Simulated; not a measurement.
The system is BaO2.

```
Ba O
1.0
    -1.90080    1.90080    3.38930
     1.90080   -1.90080    3.38930
     1.90080    1.90080   -3.38930
Ba O
1 2
Direct
  0.00000 0.00000 0.00000
  0.60930 0.60930 0.00000
  0.39070 0.39070 0.00000
```

Base run:

| Quantity | Value |
| --- | --- |
| Program | unnamed code |
| Functional | PBEsol |
| Potentials or basis | built-in PAW |
| Cutoff | 420 eV (not typed: the program's choice for these potentials) |
| k mesh | 6 × 6 × 6 |
| Occupations | fermi-dirac, width 0.05 eV |
| Spin | no spin polarisation |

Its results: band gap on the k mesh 2.10 eV, direct; pressure -1.8 GPa; largest force 0.265 eV/Å.

The run is repeated on the same cell with these changes: functional from PBEsol to revPBE. What comes out?

Band gap on the k mesh 2.38 eV, direct; pressure 5.4 GPa; largest force 0.200 eV/Å.

revPBE binds less tightly than PBEsol, so the same cell stands under more pressure.

Caveats: spin-orbit coupling is left out, which moves the levels of the heavy elements; the PAW data sets come from PBE, with cores solved anew for the run's functional, which leaves a small shift of forces and pressure.

A k mesh can miss the band edges.

Of two timed runs behind this (inputs of 3 atoms), the shorter took 2 s of wall time and the longer 2.4 s, on 2 threads of Arm Neoverse V2. Launch command: `dft run input.yaml --threads 2 --pin off --max-ram 5632MiB --backend cpu --events-out ev --progress --plain --runs-dir out`. The hosts were shared, and the program was a development build.
